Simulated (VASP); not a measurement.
## MnV: single point with PBE

The system is MnV.

```
Mn V
1.0
     2.90000    0.00000    0.00000
     0.00000    2.90000    0.00000
     0.00000    0.00000    2.90000
Mn V
1 1
Direct
  0.00000 0.00000 0.00000
  0.50000 0.50000 0.50000
```

| Item | Value |
| --- | --- |
| Program | VASP 6.6.1 |
| Task | single point |
| Functional | PBE |
| Potentials or basis | VASP PAW PBE potentials, release 64 (Mn_pv, V_sv) |
| Cutoff | 520 eV |
| k mesh | 9 × 9 × 9 |
| Occupations | fermi-dirac, width 0.05 eV |
| Spin | collinear spin, ferromagnetic start |
| Starting moments | [5.5, 3.5] μB |

The pressure is -6.7 GPa, the band gap on the k mesh is none (metal or under the smearing width) and the net moment is 0.00 μB per cell. The valence electrons inside the program's atomic spheres are Mn 11.92; V 11.63.

Levels at points of the mesh, in eV from the Fermi level:
Spin up:
```tsv
k point	band 9	band 10	band 11	band 12	band 13	band 14	band 15	band 16	band 17	band 18
(0.00, 0.00, 0.00)	-3.96	-3.96	-0.85	-0.85	-0.85	1.18	1.18	2.56	2.56	2.56
```
Spin down:
```tsv
k point	band 10	band 11	band 12	band 13	band 14	band 15	band 16	band 17
(0.00, 0.00, 0.00)	-3.96	-0.85	-0.85	-0.85	1.18	1.18	2.56	2.56
```

Wall time 21 s on 1 thread of Intel(R) Xeon(R) 6975P-C (Granite Rapids), on a shared host, peak memory 0.16 GiB.

Caveat: the starting moments collapsed, and a magnetic state may lie lower.
